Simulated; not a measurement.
Bulk crystal (Rb₃AuO) after relaxation:

```cif
data_structure
_symmetry_space_group_name_H-M 'P 1'
_symmetry_Int_Tables_number 1
_cell_length_a 5.6093
_cell_length_b 5.6093
_cell_length_c 5.6093
_cell_angle_alpha 90.000
_cell_angle_beta 90.000
_cell_angle_gamma 90.000
_cell_volume 176.49
loop_
_atom_site_label
_atom_site_type_symbol
_atom_site_fract_x
_atom_site_fract_y
_atom_site_fract_z
_atom_site_occupancy
Rb1 Rb 0.50000 0.50000 0.00000 1
Rb2 Rb 0.00000 0.50000 0.50000 1
Rb3 Rb 0.50000 0.00000 0.50000 1
Au1 Au 0.00000 0.00000 0.00000 1
O1 O 0.50000 0.50000 0.50000 1
```

Miller indices refer to the conventional cell of Pm-3m (No. 221), a = 5.609 Å, b = 5.609 Å, c = 5.609 Å, α = 90.00°, β = 90.00°, γ = 90.00°. The bulk's gap is 0.21 eV.

The (100) slab of 4 planes, 8.4 Å thick with 15 Å of vacuum as cut; outer planes RbAu (top) and Rb2O (bottom).

Theory: DFT PBE, scalar-relativistic, plane waves, PAW. Cutoff 420 eV; k points 6×6×1 on the computed 10-atom cell (Γ-centred); Gaussian smearing, width 0.05 eV; no spin polarisation. A dipole correction removes the field between periodic images along c.

The slab's middle planes relax by over 3 % too, so it holds no bulk-like region.

Results for the relaxed slab:

```json
{
 "Surface energy (mean of both faces)": "0.15 J/m²",
 "Gap of the slab on the mesh": "0.38 eV",
 "Dipole of the slab along +c, per cell": "-0.07 e·Å"
}
```

Relaxation lowers the energy by 0.025 J/m² a face; the largest move is 0.323 Å.

```
plane (bottom to top) atoms spacing to next, bulk (Å) relaxed (Å) change (%) rumpling (Å)
                    1   Rb2O                      2.805        2.686        -4.2         0.182
                    2   RbAu                      2.805        2.931        +4.5         0.253
                    3   Rb2O                      2.805        2.546        -9.2         0.117
                    4   RbAu                                                             0.288
```

Spin-orbit coupling is left out, which matters for the bands of heavy elements. In some of the runs charge leaks into the vacuum, so their work functions can be off. Gaps are read on the k points sampled, so a band crossing between them can be missed.

Wall times, where recorded: PBE single point (2 runs, 5 to 10 atoms), 24 to 59 s each; PBE cell relaxation (5 atoms), 67 s; PBE relaxation (10 atoms), 5.3 min. They ran on one thread (processor not recorded). Each time covers all that its run computed. The program was a development build.
